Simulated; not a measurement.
# PtS: single point with PBE

Crystal: PtS.

```xyz
4
Lattice="3.4945 0.0000 0.0000 0.0000 3.4945 0.0000 0.0000 0.0000 6.1163" Properties=species:S:1:pos:R:3 pbc="T T T"
Pt    0.0000    1.7472    0.0000
Pt    1.7472    0.0000    3.0581
S     0.0000    0.0000    1.5291
S     0.0000    0.0000    4.5872
```

The cell comes from a database or a generator and needn't be the stable form of this composition.

```
Program             : unnamed code
Task                : single point
Functional          : PBE
Potentials or basis : all-electron LAPW, scalar-relativistic
Cutoff              : 306 eV (chosen from the basis error)
Basis error allowed : 0.001 eV/atom
k mesh              : 8 × 8 × 5
Occupations         : fermi-dirac, width 0.05 eV
Spin                : no spin polarisation
```

| Property | Result |
| --- | --- |
| Pressure | 2.6 GPa |
| Band gap on the k mesh | 0.49 eV, direct |

Stress tensor (GPa, compression positive):
```
2.70 0.00 0.00
0.00 2.70 0.00
0.00 0.00 2.48
```

Levels at points of the mesh, in eV from the valence-band top:
```
             k point  band 52  band 53  band 54  band 55  band 56  band 57  band 58  band 59  band 60  band 61
  (0.00, 0.00, 0.00)    -2.13    -2.09    -1.86    -1.79    -1.44     3.45     3.45     3.65     5.27     7.03
 (0.00, -0.50, 0.00)    -2.24    -2.07    -0.92    -0.43    -0.33     1.41     2.66     2.82     5.04     7.32
(-0.50, -0.50, 0.00)    -2.26    -2.26    -1.86     0.00     0.00     0.49     1.38     4.27     5.87     5.87
```

It took 46 s on 2 threads of Arm Neoverse V1, with other jobs on the host, peak memory 0.69 GiB.

Caveat: spin-orbit coupling is left out, which moves the levels of the heavy elements; an odd mesh through Γ misses points on the zone boundary, where band edges often lie. Expect the measured gap to be larger: semilocal functionals such as PBE lack the derivative discontinuity.
